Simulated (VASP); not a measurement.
Crystal: ZrS.

```xyz
4
Lattice="3.5500 0.0000 0.0000 0.0000 3.5500 0.0000 0.0000 0.0000 6.3100" Properties=species:S:1:pos:R:3 pbc="T T T"
Zr    1.7750    0.0000    5.1111
Zr    0.0000    1.7750    1.1989
S     1.7750    0.0000    1.9561
S     0.0000    1.7750    4.3539
```

```yaml
Program: VASP 6.6.1
Task: single point
Functional: PBE
Potentials_or_basis: VASP PAW PBE potentials, release 64 (Zr_sv, S)
Cutoff: 520 eV
k_mesh: 8 × 8 × 4
Occupations: fermi-dirac, width 0.05 eV
Spin: no spin polarisation
```

On this cell: pressure -6.3 GPa; largest force 0.630 eV/Å; band gap on the k mesh none (metal or under the smearing width).

The same run follows on a disturbed copy (atoms moved at random, drawn with an rms of 0.05 Å):

```
Zr S
1.0
     3.55000    0.00000    0.00000
     0.00000    3.55000    0.00000
     0.00000    0.00000    6.31000
Zr S
2 2
Direct
  0.49831 0.00055 0.81270
  0.99995 0.49099 0.18009
  0.50021 0.00525 0.31328
  0.00032 0.50144 0.69163
```

Q: What changes?

A: The energy (extrapolated to zero smearing) moves by -7.8 meV/atom; pressure -6.5 GPa; largest force 0.446 eV/Å; band gap on the k mesh none (metal or under the smearing width).

Forces in eV/Å, atoms in the order of the input:
```
Zr   0.048  0.030  0.338
Zr   0.006  0.301 -0.329
S   -0.009 -0.302 -0.038
S   -0.046 -0.029  0.029
```

Stress tensor (GPa, compression positive):
```
-5.43  0.01  0.06
 0.01 -5.43 -0.42
 0.06 -0.42 -8.77
```

Cost: of two timed runs behind this (PBE single point; inputs of 4 atoms), the shorter took 68 s of wall time and the longer 3.4 min, on one MPI rank of Intel Xeon Platinum 8488C (Sapphire Rapids). Launch command: `mpirun -np 1 vasp_std > vasp.out`. The hosts were shared, so the times are rough.
